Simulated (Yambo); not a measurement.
# HgS (F-43m) in Yambo: further runs

The runs below take HgS through optical spectrum by the Bethe-Salpeter equation, G0W0 quasiparticle levels, with PBE.

Everything below comes from runs of Yambo 5.3.0. Logs are shortened: lines on timing, memory, paths and dates and some standing lists are left out, and cuts for length are marked.

## 1. The structure

It takes space group F-43m (No. 216, cubic). The conventional cell has a = 5.852 Å, b = 5.852 Å, c = 5.852 Å, α = 90.00°, β = 90.00°, γ = 90.00°. Around Hg (site symmetry -43m) lie 4 S at 2.53 Å. Around S (site symmetry -43m) lie 4 Hg at 2.53 Å.

Measurements of this composition are mostly on another form, of space group No. 152.

## 2. Optical spectrum by the Bethe-Salpeter equation, PBE (cell squeezed)

Input file bse2.in:

```
optics
bse
bss
rim_cut
em1s
RandQpts= 1000000
RandGvec= 50 RL
Chimod= "HARTREE"
% BndsRnXs
 1 | 38 |
%
NGsBlkXs= 5 Ry
% LongDrXs
 1 | 0 | 0 |
%
BSKmod= "SEX"
BSEmod= "retarded"
BSSmod= "d"
% BSEQptR
 1 | 1 |
%
% BSEBands
 12 | 16 |
%
BSENGexx= 20 Ry
BSENGBlk= 5 Ry
% BEnRange
 0 | 20 | eV
%
% BDmRange
 0.1 | 0.1 | eV
%
BEnSteps= 200
% BLongDir
 1 | 0 | 0 |
%
BSEprop= "abs"
WRbsWF
```

Input file scf.in:

```
&CONTROL
  calculation = 'scf'
  prefix = 'pwscf'
  outdir = './tmp'
  pseudo_dir = './pseudo'
/
&SYSTEM
  ibrav = 0
  nat = 2
  ntyp = 2
  ecutwfc = 66
  nbnd = 20
  occupations = 'smearing'
  smearing = 'fd'
  degauss = 0.00367493
  force_symmorphic = .true.
/
&ELECTRONS
  conv_thr = 4d-10
  electron_maxstep = 120
  mixing_beta = 0.5
/
ATOMIC_SPECIES
Hg   200.5920 Hg.upf
S     32.0600 S.upf
CELL_PARAMETERS angstrom
   0.0000000000    2.8863066391    2.8863066391
   2.8863066391    0.0000000000    2.8863066391
   2.8863066391    2.8863066391    0.0000000000
ATOMIC_POSITIONS crystal
Hg     0.0000000000    0.0000000000    0.0000000000
S      0.7500000000    0.7500000000    0.7500000000
K_POINTS automatic
8 8 8 0 0 0
```

Input file nscf.in:

```
&CONTROL
  calculation = 'nscf'
  prefix = 'pwscf'
  outdir = './tmp'
  pseudo_dir = './pseudo'
/
&SYSTEM
  ibrav = 0
  nat = 2
  ntyp = 2
  ecutwfc = 66
  nbnd = 113
  occupations = 'smearing'
  smearing = 'fd'
  degauss = 0.00367493
  force_symmorphic = .true.
/
&ELECTRONS
  conv_thr = 1d-08
  diago_full_acc = .true.
  diago_thr_init = 1d-06
/
ATOMIC_SPECIES
Hg   200.5920 Hg.upf
S     32.0600 S.upf
CELL_PARAMETERS angstrom
   0.0000000000    2.8863066391    2.8863066391
   2.8863066391    0.0000000000    2.8863066391
   2.8863066391    2.8863066391    0.0000000000
ATOMIC_POSITIONS crystal
Hg     0.0000000000    0.0000000000    0.0000000000
S      0.7500000000    0.7500000000    0.7500000000
K_POINTS automatic
4 4 4 0 0 0
```

Potentials or basis: PseudoDojo 0.4.1 SR PBE standard.

Command:

```console
$ OMP_NUM_THREADS=1 pw.x -in scf.in > scf.out
$ OMP_NUM_THREADS=1 pw.x -in nscf.in > nscf.out
$ cd tmp/pwscf.save; p2y; mv SAVE ../..; cd ../..
$ OMP_NUM_THREADS=1 yambo
$ mkdir -p bse2; ln -s $PWD/g0w00/ndb.RIM bse2/
$ OMP_NUM_THREADS=1 yambo -F bse2.in -J bse2 -C bse2_out
$ OMP_NUM_THREADS=1 ypp -J bse2 -C bse2_out -e s -b 1
```

Yambo's report:

```text
[... sections 02.01 to 02.04 as in the set-up run ...]

[... 5 lines left out ...]
  [X] Bosonic    Temperature                        :  0.258606E-1   300.100    [eV K]
  [X] Finite Temperature mode                       : yes
  [X] El. density                                   :  0.54065E+24 [cm-3]
  [X] Fermi Level                                   :  9.051112 [eV]

  [X] === Gaps and Widths ===
  [X] Conduction Band Min                           :  9.051112 [eV]
  [X] Valence Band Max                              :  9.051112 [eV]
  [X] Filled Bands                                  :  11
  [X] Metallic Bands                                :  12  14
  [X] Empty Bands                                   :   15  113

  [X] === Metallic Characters ===
  [X] N of el / N of met el                         :  26.00000   4.00003
  [X] Average metallic occ.                         :  0.333335

  [WARNING] [X] Metallic system

 [03] Transferred momenta grid and indexing
 ==========================================

 [BZ sampling] Q-grid is User defined and/or read from the database

 IBZ Q-points                                      :   8
 BZ  Q-points                                      :   64

 K/Q-points units:
 rlu = crystal or reduced units; cc = cartesian coordinates; iku = interal k-units

 Q [1]          [rlu]:  0.000000  0.000000  0.000000
 Q [2]          [rlu]: -0.10578E-16  0.32994E-17  0.25000
 Q [3]          [rlu]:  0.21157E-16 -0.65989E-17 -0.50000
 Q [4]          [rlu]: -0.10336E-16  0.25000      0.25000
 Q [5]          [rlu]:  0.53024E-16  0.25000      0.50000
 Q [6]          [rlu]: -0.65989E-17  0.25000     -0.25000
 Q [7]          [rlu]:  0.68860E-16 -0.50000     -0.50000
 Q [8]          [rlu]:  0.250000 -0.500000 -0.250000

  [03.01] X + BSE indexes
  =======================

   [03.01.01] Sigma indexes
   ========================

   [WR./SAVE//ndb.kindx]-----------------------------------------------------------
    Fragmentation                                    : no
    Polarization last K ( bz)                        :   64
    Polarization last K (ibz)                        :   8
    QP states                                        :   1   8
    X grid is uniform                                : yes
    Grids (string)                                   :  X B S
    Grids (int-vector)                               :  1  1  0  1

 [04] Coloumb potential Random Integration (RIM)
 ===============================================

 Summary of Coulomb integrals for non-metallic bands |Q|[au] RIM/Bare

 Q [1] 0.100000E-4 0.995988 * Q [2] 0.249407 1.066317
 Q [4] 0.287991 1.064810 * Q [6] 0.407280 1.027419
 Q [5] 0.477579 1.020453 * Q [3] 0.498815 1.018268
 Q [7] 0.575982 1.014905 * Q [8] 0.643967 1.011864

 [WARNING] [Xs] User bands 1-38 break level degeneracy

 [WARNING] [BS] User bands 12-16 break level degeneracy

 [05] Dipoles
 ============

  [05.01] Setup: observables and procedures
  =========================================

  [WF-Oscillators/G space/Transverse up loader] Normalization (few states)  min/max  :  0.20929E-16   1.0000

  [WR./bse2//ndb.dipoles]---------------------------------------------------------
   Brillouin Zone Q/K grids (IBZ/BZ)                :    8   64    8   64
   RL vectors                                       :   3695 [WF]
   Fragmentation                                    : yes
   Electronic Temperature                           :  300.1000 [K]
   Bosonic    Temperature                           :  300.1000 [K]
   DIP band range                                   :    1   38
   DIP band range limits                            :  14  12
   DIP e/h energy range                             : -1.000000 -1.000000 [eV]
   RL vectors in the sum                            :   3695
   [r,Vnl] included                                 : yes
   Bands ordered                                    : yes
   Direct v evaluation                              : no
   Approach used                                    : G-space v
   Dipoles computed                                 : R V P [G-space]
   Wavefunctions                                    : Perdew, Burke & Ernzerhof(X)+Perdew, Burke & Ernzerhof(C)

  [WARNING] [r,Vnl^pseudo] included in position and velocity dipoles.

  [WARNING] In case H contains other non local terms, these are neglected

 [06] Static Dielectric Matrix
 =============================

 [WR./bse2//ndb.em1s]------------------------------------------------------------
  Brillouin Zone Q/K grids (IBZ/BZ)                :    8   64    8   64
  RL vectors                                       :   3695 [WF]
  Coulomb cutoff potential                         : none
  Fragmentation                                    : yes
  Electronic Temperature                           :  300.1000 [K]
  Bosonic    Temperature                           :  300.1000 [K]
  Static diel. fun.  energies                      : Perdew, Burke & Ernzerhof(X)+Perdew, Burke & Ernzerhof(C)
  wavefunctions                                    : Perdew, Burke & Ernzerhof(X)+Perdew, Burke & Ernzerhof(C)
  Global Gauge                                     : length
  X matrix size                                    :   65
  X band range                                     :    1   38
  X e/h energy range                               : -1.000000 -1.000000 [eV]
  X Time ordering                                  : R
  X Hxc Kernel                                     : HARTREE
  X Drude frequency                                :  0.000000  0.000000
  X poles                                          :  100.0000 [o/o]
  RL vectors in the sum                            :   3695
  [r,Vnl] included                                 : yes
  Field direction                                  :  0.100000E-4   0.00000      0.00000
  BZ energy Double Grid                            : no
  BZ energy DbGd points                            : 0
  BZ Q point size factor                           : -1.000000
  X Optical Averaged directions                    : none
 [X-CG] R(p) Tot o/o(of R):   1706  21061    100

 [WARNING] The system is a metal but Drude term not included.
 [WR./bse2//ndb.em1s_fragment_1]-------------------------------------------------
  Current Q-pt index                               :  1
  X energy range                                   :  0.000000  0.000000 eV
  X damping range                                  :  0.001000  0.001000 eV
  Number of frequencies                            :  1
 [X-CG] R(p) Tot o/o(of R):   3425  21061    100
 [WR./bse2//ndb.em1s_fragment_2]-------------------------------------------------
  Current Q-pt index                               :  2
  X energy range                                   :  0.000000  0.000000 eV
  X damping range                                  :  0.001000  0.001000 eV
  Number of frequencies                            :  1
 [X-CG] R(p) Tot o/o(of R):   2438  21059    100
 [X-CG] R(p) Tot o/o(of R):   3180  21059    100
 [X-CG] R(p) Tot o/o(of R):   4064  21059    100
 [X-CG] R(p) Tot o/o(of R):   3324  21059    100
 [X-CG] R(p) Tot o/o(of R):   2466  21059    100
 [X-CG] R(p) Tot o/o(of R):   3116  21059    100

 [07] Bethe Salpeter Equation driver
 ===================================

  [07.01] Bethe Salpeter Equation @q1
  ===================================

   [07.01.01] Transition pre-analysis @q1
   ======================================

   [07.01.02] Transition Groups build-up @q1
   =========================================

   [BSK] Transition groups (total):   8
   [BSK] Size (resonant):   384
   [BSK]         (total):   384
   [BSK] N. of matrices :  1

   [07.01.03] Loading Dipoles @q1
   ==============================

   [07.01.04] Independent Particles properties @q1
   ===============================================

   [WARNING] The system is a metal but Drude term not included.

   [07.01.05] BSE Kernel @q1 (Resonant CORRRELATION EXCHANGE)
   ==========================================================

   [BSE] Exchange components :   537
   [BSE] Correlation components :   65  283

    [07.01.05.01] Screened interaction header I/O
    =============================================

    [07.01.05.02] Main kernel loop
    ==============================

    [WR./bse2//ndb.BS_Q1_CPU_0]-----------------------------------------------------
     Brillouin Zone Q/K grids (IBZ/BZ)                :    8   64    8   64
     RL vectors                                       :   3695 [WF]
     Coulomb cutoff potential                         : none
     Parallel CPUs
     Parallel Roles
     Fragmentation                                    : no
     BS kernel          wavefunctions                 : Perdew, Burke & Ernzerhof(X)+Perdew, Burke & Ernzerhof(C)
     Static diel. fun.  energies                      : Perdew, Burke & Ernzerhof(X)+Perdew, Burke & Ernzerhof(C)
     wavefunctions                                    : Perdew, Burke & Ernzerhof(X)+Perdew, Burke & Ernzerhof(C)
     [K] Identifier                                   :   769
     [K] Dimension                                    :   384
     [K] Bands                                        :  12  16
     [K] Exchange                                     : yes [res]
     [K] Correlation                                  : yes [res]
     [K] Kernel`s coupling                            : no
     [K] Exchange                                     : no [cpl]
     [K] Correlation                                  : no [cpl]
     [K] W interaction is bare                        : no
     [K] ALDA kernel in R-space                       : no
     [K] RL vectors                                   :   537 [exchange]
     [K] RL vectors                                   :   65 [correlation]
     [K] E/h energy range                             : -1.000000 -1.000000 [eV]
     [K] Coupling range                               :  100.0000  100.0000 [o/o]
     [W] Interaction is diagonal                      : no
     [W] Matrix size                                  :   65
     [W] Bands                                        :    1   38
     [W] e/h energy range                             : -1.000000 -1.000000 [eV]
     [W] Poles                                        :  100.0000 [o/o]
     [W] RL vectors in the sum                        :   3695
     [W] [r,Vnl] included                             : yes
     [W] Field direction                              :  0.100000E-4   0.00000      0.00000
     [W] Coulomb Cutoff                               : none
     [W] Hxc Kernel                                   : HARTREE
     [RIM] RL components                              :   51 [col]
     [RIM] Random points                              :  1000000 [col]
     [SOC] Perturbative SOC                           : no
     [K] Kernel long-range exchange                   : BAR

    [07.01.05.03] Wave-Function Phases
    ==================================

    [BSE] WF phases found       :  49.21875 [o/o]

   [07.01.06] BSE solver(s) @q1
   ============================

   [07.01.07] Diago Solver @q1
   ===========================

   [WR./bse2//ndb.BS_diago_Q1]-----------------------------------------------------
    BS kernel          energies                      : Perdew, Burke & Ernzerhof(X)+Perdew, Burke & Ernzerhof(C)
    [K] Identifier                                   :   769
    [K] Dimension                                    :   384
    [K] Bands                                        :  12  16
    [K] Exchange                                     : yes [res]
    [K] Correlation                                  : yes [res]
    [K] Kernel`s coupling                            : no
    [K] Exchange                                     : no [cpl]
    [K] Correlation                                  : no [cpl]
    [K] W interaction is bare                        : no
    [K] ALDA kernel in R-space                       : no
    [K] RL vectors                                   :   537 [exchange]
    [K] RL vectors                                   :   65 [correlation]
    [K] E/h energy range                             : -1.000000 -1.000000 [eV]
    [K] Coupling range                               :  100.0000  100.0000 [o/o]
    [W] Interaction is diagonal                      : no
    [W] Matrix size                                  :   65
    [W] Bands                                        :    1   38
    [W] e/h energy range                             : -1.000000 -1.000000 [eV]
    [W] Poles                                        :  100.0000 [o/o]
    [W] RL vectors in the sum                        :   3695
    [W] [r,Vnl] included                             : yes
    [W] Field direction                              :  0.100000E-4   0.00000      0.00000
    [W] Coulomb Cutoff                               : none
    [W] Hxc Kernel                                   : HARTREE
    [RIM] RL components                              :   51 [col]
    [RIM] Random points                              :  1000000 [col]
    [SOC] Perturbative SOC                           : no
    [K] Kernel long-range exchange                   : BAR
    [BSS] Eigenstates included                       : yes
    [BSS] Field direction                            :  0.100000E-4   0.00000      0.00000
    [BSS] Eigenstates computed                       :   384
    [BSS] Number of BSE matrices                     :  1
```

It took 77 s on 1 thread of Arm Neoverse V1, shared host; peak memory 0.28 GiB.

Results:

```yaml
Band_gap_on_the_k_mesh_mean-field_level: none (metal or under the smearing width)
```

Dielectric function (along the field direction of the input):
| energy (eV) | real part | imaginary part |
| --- | --- | --- |
| 0.30 | 11.61 | 0.13 |
| 0.80 | 13.00 | 0.48 |
| 1.31 | 17.67 | 1.85 |
| 1.81 | 32.10 | 44.59 |
| 2.31 | -0.71 | 4.29 |
| 2.81 | -4.63 | 3.90 |
| 3.32 | 3.36 | 1.36 |
| 3.82 | 0.96 | 13.34 |
| 4.32 | 2.83 | 1.65 |
| 4.82 | -1.13 | 17.91 |
| 5.33 | -2.63 | 7.54 |
| 5.83 | -0.89 | 6.07 |
| 6.33 | 1.22 | 2.43 |
| 6.83 | -1.75 | 4.10 |
| 7.34 | -4.03 | 6.44 |
| 7.84 | -5.65 | 5.14 |
| 8.34 | -3.24 | 1.68 |
| 8.84 | -1.41 | 1.25 |
| 9.35 | -1.48 | 0.43 |
| 9.85 | -2.03 | 1.25 |
| 10.35 | -1.11 | 0.13 |
| 10.85 | -0.61 | 0.12 |
| 11.36 | -0.55 | 0.07 |
| 11.86 | -0.31 | 0.04 |
| 12.36 | -0.15 | 0.03 |
| 12.86 | -0.02 | 0.02 |
| 13.37 | 0.08 | 0.02 |
| 13.87 | 0.16 | 0.02 |
| 14.37 | 0.24 | 0.01 |
| 14.87 | 0.30 | 0.01 |
| 15.38 | 0.35 | 0.01 |
| 15.88 | 0.40 | 0.01 |
| 16.38 | 0.44 | 0.01 |
| 16.88 | 0.48 | 0.01 |
| 17.39 | 0.52 | 0.01 |
| 17.89 | 0.55 | 0.01 |
| 18.39 | 0.57 | 0.01 |
| 18.89 | 0.60 | 0.00 |
| 19.40 | 0.62 | 0.00 |
| 20.00 | 0.65 | 0.00 |

Caveat: the k mesh is coarse (spacing up to 0.47 Å⁻¹), so the values aren't converged; the intraband (Drude) term of the metal is left out; the ground state has no gap, which makes the many-body step unreliable; the transitions start from uncorrected Kohn-Sham levels, so peaks lie too low; exciton energies and binding change strongly with the k mesh and aren't converged on this one; spectra need much finer meshes, so this one isn't converged.

[end of part 1 of 2]
